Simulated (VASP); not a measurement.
The system is ZrGeTe.

```
CELL_PARAMETERS angstrom
3.86600 0.00000 0.00000
0.00000 3.86600 0.00000
0.00000 0.00000 8.59900
ATOMIC_POSITIONS crystal
Zr 0.00000 0.50000 0.24900
Zr 0.50000 0.00000 0.75100
Ge 0.00000 0.00000 0.00000
Ge 0.50000 0.50000 0.00000
Te 0.00000 0.50000 0.62800
Te 0.50000 0.00000 0.37200
```

```yaml
Program: VASP 6.6.1
Task: relaxation of cell and atoms
Functional: PBEsol
Potentials_or_basis: VASP PAW PBE potentials, release 64 (Zr_sv, Ge_d, Te)
Cutoff: 600 eV
k_mesh: 10 × 10 × 6
Occupations: methfessel-paxton, width 0.1 eV
Spin: no spin polarisation
```

At the start: pressure -1.1 GPa; volume 21.42 Å³/atom.

Where does the relaxation end?

Over 11 steps the energy falls by 6.6 meV/atom and the volume is 21.09 Å³/atom (-1.5 %); space group P4/nmm (No. 129, to 0.05 Å).

Step by step:
| step | energy change (eV) | largest force (eV/Å) | pressure (GPa) | volume (Å³) |
| --- | --- | --- | --- | --- |
| 1 | 0.0000 | 0.4338 | -1.14 | 128.52 |
| 2 | -0.0231 | 0.2972 | 1.07 | 125.70 |
| 3 | -0.0232 | 0.3057 | 0.93 | 125.88 |
| 4 | -0.0365 | 0.0852 | 0.08 | 126.75 |
| 5 | -0.0369 | 0.1114 | -0.05 | 126.90 |
| 6 | -0.0379 | 0.0403 | -0.04 | 126.83 |
| 7 | -0.0380 | 0.0278 | 0.01 | 126.79 |
| 8 | -0.0385 | 0.0222 | -0.04 | 126.78 |
| 9 | -0.0394 | 0.0139 | -0.13 | 126.76 |
| 10 | -0.0391 | 0.0180 | 0.30 | 126.17 |
| 11 | -0.0395 | 0.0018 | 0.04 | 126.53 |

Final structure:
```
Zr Ge Te
1.0
     3.84012    0.00000    0.00000
     0.00000    3.84012    0.00000
     0.00000    0.00000    8.58063
Zr Ge Te
2 2 2
Direct
  0.00000 0.50000 0.24796
  0.50000 0.00000 0.75204
  0.00000 0.00000 0.00000
  0.50000 0.50000 0.00000
  0.00000 0.50000 0.62031
  0.50000 0.00000 0.37969
```

Caveat: the PAW data sets were made with another functional, which shifts forces and pressure a little.

The PBEsol cell relaxation behind this (6 atoms in its input) took 15 min of wall time on 2 MPI ranks of AMD EPYC 9R45 (Zen 5). Command: `mpirun -np 2 vasp_std > vasp.out`. The host was shared, so the time is rough.
